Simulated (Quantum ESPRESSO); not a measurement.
# BAs (F-43m): a volume series of phonon spectra, part 3 of 9

Aim: how the vibrations of BAs shift with volume, and the expansion that follows.

Measurements to reproduce:
- volume expansion coefficient 11.55 1e-6/K near room temperature (given in “Basic Physical Properties of Cubic Boron Arsenide (three times its linear coefficient)”, 2019, arxiv:1911.11281)
- volume expansion coefficient 10.8 1e-6/K near room temperature (given in “Thermal expansion coefficients of high thermal conducting BAs and BP materials (three times its linear coefficient)”, 2019, arxiv:1906.04101)

Quantum ESPRESSO 7.5; DFT LDA, scalar-relativistic, plane waves, GBRV ultrasoft pseudopotentials.

So far. Step 2 (Probe on a coarse mesh): The start is under -2.5 GPa at this level and looks like an insulator or semiconductor on this mesh. Step 3 (Relaxation): After the last step pw.x solved the final cell once more on a basis chosen for it, which moves the energy without moving the atoms.

### 4. Ground state at this cell

A tight ground state at this cell gives the energy of this member; its pressure is the stress at this cutoff, which can carry an offset from the finite basis.

The input, scf.in:

```
&CONTROL
  calculation = 'scf'
  prefix      = 'x'
  outdir      = './tmp'
  pseudo_dir  = './pseudo'
  tprnfor     = .true.
  tstress     = .true.
/
&SYSTEM
  ibrav       = 0
  nat         = 2
  ntyp        = 2
  ecutwfc     = 40.0
  ecutrho     = 240.0
  occupations = 'fixed'
  nbnd        = 6
/
&ELECTRONS
  conv_thr         = 1.0d-12
  mixing_beta      = 0.7
  electron_maxstep = 100
/
ATOMIC_SPECIES
 B      10.8100  B.upf
 As     74.9216  As.upf
CELL_PARAMETERS angstrom
     0.000000000    2.374041691    2.374041691
     2.374041691    0.000000000    2.374041691
     2.374041691    2.374041691    0.000000000
ATOMIC_POSITIONS crystal
 B      0.000000000   0.000000000   0.000000000
 As     0.250000000   0.250000000   0.250000000
K_POINTS automatic
 12 12 12 0 0 0
```

The run is started by

```bash
OMP_NUM_THREADS=1 mpirun -n 8 pw.x -nk 8 -in scf.in > scf.out
```

Log:

```text
[banner, memory and clock lines left out]
Program PWSCF v.7.5

     Message from routine setup:
     using ibrav=0 with symmetry is DISCOURAGED, use correct ibrav instead

     G-vector sticks info

     bravais-lattice index     =            0
     lattice parameter (alat)  =       6.3446  a.u.
     unit-cell volume          =     180.5891 (a.u.)^3
     number of atoms/cell      =            2
     number of atomic types    =            2
     number of electrons       =         8.00
     number of Kohn-Sham states=            6
     kinetic-energy cutoff     =      40.0000  Ry
     charge density cutoff     =     240.0000  Ry
     scf convergence threshold =      1.0E-12
     mixing beta               =       0.7000
     number of iterations used =            8  plain     mixing
     Exchange-correlation= SLA  PZ   NOGX NOGC
                           (   1   1   0   0   0   0   0)

     celldm(1)=   6.344570  celldm(2)=   0.000000  celldm(3)=   0.000000
     celldm(4)=   0.000000  celldm(5)=   0.000000  celldm(6)=   0.000000

     crystal axes: (cart. coord. in units of alat)
               a(1) = (   0.000000   0.707107   0.707107 )
               a(2) = (   0.707107   0.000000   0.707107 )
               a(3) = (   0.707107   0.707107   0.000000 )

     reciprocal axes: (cart. coord. in units 2 pi/alat)
               b(1) = ( -0.707107  0.707107  0.707107 )
               b(2) = (  0.707107 -0.707107  0.707107 )
               b(3) = (  0.707107  0.707107 -0.707107 )

     PseudoPot. # 1 for B  read from file:
     ./pseudo/B.upf
     Pseudo is Ultrasoft + core correction, Zval =  3.0
     Using radial grid of  781 points,  4 beta functions with:
                l(1) =   0
                l(2) =   0
                l(3) =   1
                l(4) =   1
     Q(r) pseudized with  8 coefficients,  rinner =    1.100   1.100   1.100

     PseudoPot. # 2 for As read from file:
     ./pseudo/As.upf
     Pseudo is Ultrasoft + core correction, Zval =  5.0
     Using radial grid of  875 points,  6 beta functions with:
                l(1) =   0
                l(2) =   0
                l(3) =   1
                l(4) =   1
                l(5) =   2
                l(6) =   2
     Q(r) pseudized with  8 coefficients,  rinner =    1.300   1.300   1.300
                                                       1.300   1.300

     atomic species   valence    mass     pseudopotential
     B                 3.00    10.81000     B ( 1.00)
     As                5.00    74.92160     As( 1.00)

     24 Sym. Ops. (no inversion) found

   Cartesian axes

     site n.     atom                  positions (alat units)
         1        B      tau(   1) = (   0.0000000   0.0000000   0.0000000  )
         2        As     tau(   2) = (   0.3535534   0.3535534   0.3535534  )

     number of k points=    72
                       cart. coord. in units 2pi/alat
        k(    1) = (   0.0000000   0.0000000   0.0000000), wk =   0.0011574
        k(    2) = (   0.0589256   0.0589256  -0.0589256), wk =   0.0092593
        k(    3) = (   0.1178511   0.1178511  -0.1178511), wk =   0.0092593
        k(    4) = (   0.1767767   0.1767767  -0.1767767), wk =   0.0092593
        k(    5) = (   0.2357023   0.2357023  -0.2357023), wk =   0.0092593
        k(    6) = (   0.2946278   0.2946278  -0.2946278), wk =   0.0092593
        k(    7) = (  -0.3535534  -0.3535534   0.3535534), wk =   0.0046296
        k(    8) = (   0.1178511   0.0000000  -0.0000000), wk =   0.0069444
        k(    9) = (   0.1767767   0.0589256  -0.0589256), wk =   0.0277778
        k(   10) = (   0.2357023   0.1178511  -0.1178511), wk =   0.0277778
        k(   11) = (   0.2946278   0.1767767  -0.1767767), wk =   0.0277778
        k(   12) = (   0.3535534   0.2357023  -0.2357023), wk =   0.0277778
        k(   13) = (  -0.2946278  -0.4124790   0.4124790), wk =   0.0277778
        k(   14) = (  -0.2357023  -0.3535534   0.3535534), wk =   0.0277778
        k(   15) = (  -0.1767767  -0.2946278   0.2946278), wk =   0.0277778
        k(   16) = (  -0.1178511  -0.2357023   0.2357023), wk =   0.0277778
[...]
k(   65) = (  -0.2357023  -0.4714045   0.7071068), wk =   0.0277778
        k(   66) = (  -0.1767767  -0.4124790   0.6481812), wk =   0.0555556
        k(   67) = (  -0.1178511  -0.3535534   0.5892557), wk =   0.0277778
        k(   68) = (  -0.1178511  -0.4714045   0.7071068), wk =   0.0277778
        k(   69) = (  -0.0589256  -0.4124790   0.6481812), wk =   0.0555556
        k(   70) = (   0.0000000  -0.3535534   0.5892557), wk =   0.0277778
        k(   71) = (  -0.7071068   0.2357023   0.0000000), wk =   0.0138889
        k(   72) = (  -0.7071068   0.3535534   0.0000000), wk =   0.0069444

     Dense  grid:    11311 G-vectors     FFT dimensions: (  32,  32,  32)

     Smooth grid:     6183 G-vectors     FFT dimensions: (  25,  25,  25)

     Initial potential from superposition of free atoms

     starting charge       7.9996, renormalised to       8.0000
     Starting wfcs are    8 randomized atomic wfcs

     per-process dynamical memory:    14.5 Mb

     Self-consistent Calculation

     iteration #  1     ecut=    40.00 Ry     beta= 0.70
     Davidson diagonalization with overlap
     ethr =  1.00E-02,  avg # of iterations =  2.6

     total energy              =     -46.14842437 Ry
     estimated scf accuracy    <       0.15117424 Ry

     iteration #  2     ecut=    40.00 Ry     beta= 0.70
     Davidson diagonalization with overlap
     ethr =  1.89E-03,  avg # of iterations =  2.1

     total energy              =     -46.18557442 Ry
     estimated scf accuracy    <       0.03703764 Ry

     iteration #  3     ecut=    40.00 Ry     beta= 0.70
     Davidson diagonalization with overlap
     ethr =  4.63E-04,  avg # of iterations =  1.6

     total energy              =     -46.19172995 Ry
     estimated scf accuracy    <       0.00048442 Ry

     iteration #  4     ecut=    40.00 Ry     beta= 0.70
     Davidson diagonalization with overlap
     ethr =  6.06E-06,  avg # of iterations =  6.3

     total energy              =     -46.19222334 Ry
     estimated scf accuracy    <       0.00032574 Ry

     iteration #  5     ecut=    40.00 Ry     beta= 0.70
     Davidson diagonalization with overlap
     ethr =  4.07E-06,  avg # of iterations =  2.1

     total energy              =     -46.19230652 Ry
     estimated scf accuracy    <       0.00000448 Ry

     iteration #  6     ecut=    40.00 Ry     beta= 0.70
     Davidson diagonalization with overlap
     ethr =  5.61E-08,  avg # of iterations =  5.0

     total energy              =     -46.19231172 Ry
[...]
ethr =  2.17E-11,  avg # of iterations =  3.6

     total energy              =     -46.19231195 Ry
     estimated scf accuracy    <          2.5E-11 Ry

     iteration # 11     ecut=    40.00 Ry     beta= 0.70
     Davidson diagonalization with overlap
     ethr =  3.08E-13,  avg # of iterations =  6.2

     total energy              =     -46.19231195 Ry
     estimated scf accuracy    <          6.0E-11 Ry

     iteration # 12     ecut=    40.00 Ry     beta= 0.70
     Davidson diagonalization with overlap
     ethr =  3.08E-13,  avg # of iterations =  2.1

     total energy              =     -46.19231195 Ry
     estimated scf accuracy    <          1.3E-12 Ry

     iteration # 13     ecut=    40.00 Ry     beta= 0.70
     Davidson diagonalization with overlap
     ethr =  1.00E-13,  avg # of iterations =  1.8

     End of self-consistent calculation

          k = 0.0000 0.0000 0.0000 (   749 PWs)   bands (ev):

    -6.9468   8.6148   8.6148   8.6148  11.9064  11.9064

          k = 0.0589 0.0589-0.0589 (   764 PWs)   bands (ev):

    -6.8312   7.5716   8.3919   8.3919  12.0740  12.2003

          k = 0.1179 0.1179-0.1179 (   785 PWs)   bands (ev):

    -6.4881   5.6329   7.9222   7.9222  11.9864  12.8088

          k = 0.1768 0.1768-0.1768 (   778 PWs)   bands (ev):

    -5.9322   3.6277   7.4499   7.4499  11.7713  13.2977

          k = 0.2357 0.2357-0.2357 (   769 PWs)   bands (ev):

    -5.2045   1.8016   7.0805   7.0805  11.5805  13.4636

          k = 0.2946 0.2946-0.2946 (   769 PWs)   bands (ev):

    -4.4342   0.3539   6.8509   6.8509  11.4590  13.4336

          k =-0.3536-0.3536 0.3536 (   778 PWs)   bands (ev):

    -4.0317  -0.2771   6.7734   6.7734  11.4178  13.4000

          k = 0.1179 0.0000-0.0000 (   773 PWs)   bands (ev):

    -6.7926   7.9099   7.9771   7.9771  11.5062  12.7126

          k = 0.1768 0.0589-0.0589 (   781 PWs)   bands (ev):

    -6.5249   6.2621   7.4411   7.8142  11.5647  13.0145

          k = 0.2357 0.1179-0.1179 (   789 PWs)   bands (ev):

    -6.0386   4.3052   6.9736   7.3607  11.8928  13.0596

          k = 0.2946 0.1768-0.1768 (   776 PWs)   bands (ev):

    -5.3628   2.4344   6.6523   6.8621  11.9499  13.1994

          k = 0.3536 0.2357-0.2357 (   772 PWs)   bands (ev):

    -4.5845   0.8498   6.4409   6.5044  11.8813  13.2510

          k =-0.2946-0.4125 0.4125 (   775 PWs)   bands (ev):

    -3.9930  -0.1146   6.1483   6.5343  11.8500  13.2972

          k =-0.2357-0.3536 0.3536 (   773 PWs)   bands (ev):

    -4.1357   0.1042   6.0117   6.7330  11.8930  13.4430

          k =-0.1768-0.2946 0.2946 (   771 PWs)   bands (ev):

    -4.8458   1.3358   6.0483   7.0804  12.0063  13.5175

          k =-0.1179-0.2357 0.2357 (   774 PWs)   bands (ev):

    -5.6068   3.0389   6.2677   7.5404  12.1701  13.2351

          k =-0.0589-0.1768 0.1768 (   775 PWs)   bands (ev):

[...]
k =-0.0000-0.1179 0.1179 (   771 PWs)   bands (ev):

[...]
k = 0.2357 0.0000-0.0000 (   785 PWs)   bands (ev):

[...]
k = 0.2946 0.0589-0.0589 (   777 PWs)   bands (ev):

[...]
k = 0.3536 0.1179-0.1179 (   773 PWs)   bands (ev):

[...]
k = 0.4125 0.1768-0.1768 (   777 PWs)   bands (ev):

[...]
k =-0.2357-0.4714 0.4714 (   772 PWs)   bands (ev):

[...]
k =-0.1768-0.4125 0.4125 (   771 PWs)   bands (ev):

[...]
k =-0.1179-0.3536 0.3536 (   773 PWs)   bands (ev):

[...]
k =-0.0589-0.2946 0.2946 (   783 PWs)   bands (ev):

[...]
k = 0.0000-0.2357 0.2357 (   779 PWs)   bands (ev):

[...]
k = 0.3536 0.0000 0.0000 (   769 PWs)   bands (ev):

[...]
k = 0.4125 0.0589-0.0589 (   777 PWs)   bands (ev):

[...]
k = 0.4714 0.1179-0.1179 (   772 PWs)   bands (ev):

[...]
k =-0.1768-0.5303 0.5303 (   768 PWs)   bands (ev):

[...]
k =-0.1179-0.4714 0.4714 (   765 PWs)   bands (ev):

[...]
k =-0.0589-0.4125 0.4125 (   773 PWs)   bands (ev):

[...]
k = 0.0000-0.3536 0.3536 (   784 PWs)   bands (ev):

[...]
k = 0.4714 0.0000-0.0000 (   769 PWs)   bands (ev):

[...]
k = 0.5303 0.0589-0.0589 (   774 PWs)   bands (ev):

[...]
k =-0.1179-0.5893 0.5893 (   769 PWs)   bands (ev):

[...]
k =-0.0589-0.5303 0.5303 (   764 PWs)   bands (ev):

[...]
k = 0.5893 0.0000-0.0000 (   769 PWs)   bands (ev):

[...]
k = 0.0000-0.5893 0.5893 (   764 PWs)   bands (ev):

[...]
k =-0.7071 0.0000 0.0000 (   774 PWs)   bands (ev):

[...]
k = 0.2357 0.1179 0.0000 (   780 PWs)   bands (ev):

[...]
k = 0.2946 0.1768-0.0589 (   778 PWs)   bands (ev):

[...]
k = 0.3536 0.2357-0.1179 (   773 PWs)   bands (ev):

[...]
k = 0.3536 0.1179 0.0000 (   773 PWs)   bands (ev):

[...]
k = 0.4125 0.1768-0.0589 (   775 PWs)   bands (ev):

[...]
k = 0.0000-0.2357 0.3536 (   770 PWs)   bands (ev):

[...]
k = 0.4714 0.1179-0.0000 (   768 PWs)   bands (ev):

[...]
k =-0.1179-0.5893 0.7071 (   765 PWs)   bands (ev):

[...]
k =-0.0589-0.5303 0.6482 (   764 PWs)   bands (ev):

[...]
k =-0.0000-0.4714 0.5893 (   766 PWs)   bands (ev):

[...]
k =-0.7071 0.1179-0.0000 (   764 PWs)   bands (ev):

[...]
k =-0.2357-0.4714 0.7071 (   777 PWs)   bands (ev):

[...]
k =-0.1768-0.4125 0.6482 (   764 PWs)   bands (ev):

[...]
k =-0.1179-0.3536 0.5893 (   760 PWs)   bands (ev):

[...]
k =-0.1179-0.4714 0.7071 (   767 PWs)   bands (ev):

    -3.1319   0.9240   3.3181   4.1291  12.2909  12.9821

          k =-0.0589-0.4125 0.6482 (   763 PWs)   bands (ev):

    -2.7333   0.6196   2.8411   3.9278  12.7621  14.3389

          k = 0.0000-0.3536 0.5893 (   761 PWs)   bands (ev):

    -2.8787   0.7515   2.6700   4.2453  13.0628  14.9590

          k =-0.7071 0.2357 0.0000 (   768 PWs)   bands (ev):

    -2.6039   0.4346   3.3532   3.5401  12.3870  12.5659

          k =-0.7071 0.3536 0.0000 (   772 PWs)   bands (ev):

    -2.5587   0.5930   2.9981   3.2903  13.8352  14.6262

     highest occupied, lowest unoccupied level (ev):     8.6148    9.7226

!    total energy              =     -46.19231195 Ry
     estimated scf accuracy    <          3.1E-13 Ry

     The total energy is the sum of the following terms:
     one-electron contribution =       6.79680918 Ry
     hartree contribution      =       1.23067091 Ry
     xc contribution           =     -34.16497552 Ry
     ewald contribution        =     -20.05481652 Ry

     convergence has been achieved in  13 iterations

     Forces acting on atoms (cartesian axes, Ry/au):

     atom    1 type  1   force =     0.00000000    0.00000000    0.00000000
     atom    2 type  2   force =    -0.00000000   -0.00000000   -0.00000000

     Total force =     0.000000     Total SCF correction =     0.000000

     Computing stress (Cartesian axis) and pressure

          total   stress  (Ry/bohr**3)                   (kbar)     P=       -0.06
  -0.00000038  -0.00000000  -0.00000000           -0.06       -0.00       -0.00
  -0.00000000  -0.00000038  -0.00000000           -0.00       -0.06       -0.00
  -0.00000000  -0.00000000  -0.00000038           -0.00       -0.00       -0.06

     XML data file, charge density, pseudopotentials, collected wavefunctions
```

Wall time 1.8 s (8 MPI ranks of Arm Neoverse V2, shared host); 13 s of CPU time.

Numbers from this step:

```
gap on the k-mesh : 1.108 eV
```

On a basis chosen for the relaxed cell the pressure is -0.0060 GPa, small enough for phonons.

[end of part 3 of 9]

[Logs are printed without paths, hosts, clocks, repeated set-up lines and the standing remarks that a program may print on its own settings, such as how far it seeks lower states.]

[Hosts, paths, dates, database ids (printed as entryN), source tags and the programs' standing remarks are cut or masked in the printed files.]

[A step with changed settings may run another functional than the one named; its input shows which.]

[Of the runs on displaced cells, only some may be shown.]
